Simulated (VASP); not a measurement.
Write the native input for VASP 6.6.1 that does the following.

```yaml
Task: single point
Functional: PBE
Potentials_or_basis: VASP PAW PBE potentials, release 64 (La, Pb_d)
Cutoff: 520 eV
k_mesh: 7 × 7 × 7
Occupations: fermi-dirac, width 0.05 eV
Spin: no spin polarisation
Dipole_correction: no
Further_INCAR_settings: ALGO = Normal; EDIFF = 1e-06; NBANDS = 34
```

The structure of LaPb3 lies in POSCAR:

```
LaPb3
1.0
    4.9060000000      0.0000000000      0.0000000000
    0.0000000000      4.9060000000      0.0000000000
    0.0000000000      0.0000000000      4.9060000000
La Pb
1 3
Direct
    0.0000000000      0.0000000000      0.0000000000
    0.0000000000      0.5000000000      0.5000000000
    0.5000000000      0.0000000000      0.5000000000
    0.5000000000      0.5000000000      0.0000000000
```

These files were run (other wordings do the same):

INCAR

```
PREC = Accurate ; ENCUT = 520
EDIFF = 1E-6 ; ISMEAR = -1
SIGMA = 0.05 ; LREAL = F
LASPH = T ; NELM = 100
ALGO = Normal ; ISIF = 2
LWAVE = F ; LCHARG = F
GGA = PE ; NBANDS = 34
```

KPOINTS

```
regular mesh
0
Gamma
  7 7 7
```

Potentials or basis: VASP PAW PBE potentials, release 64 (La, Pb_d).

Command:

```bash
$ cat potpaw_PBE.64/La/POTCAR potpaw_PBE.64/Pb_d/POTCAR > POTCAR
$ mpirun -np 1 vasp_std > vasp.out
```

Results of the run:

* Pressure: 2.2 GPa
* Band gap on the k mesh: none (metal or under the smearing width)

It took 46 s on 1 thread of Intel(R) Xeon(R) 6975P-C (Granite Rapids) (shared host), peak memory 0.25 GiB.
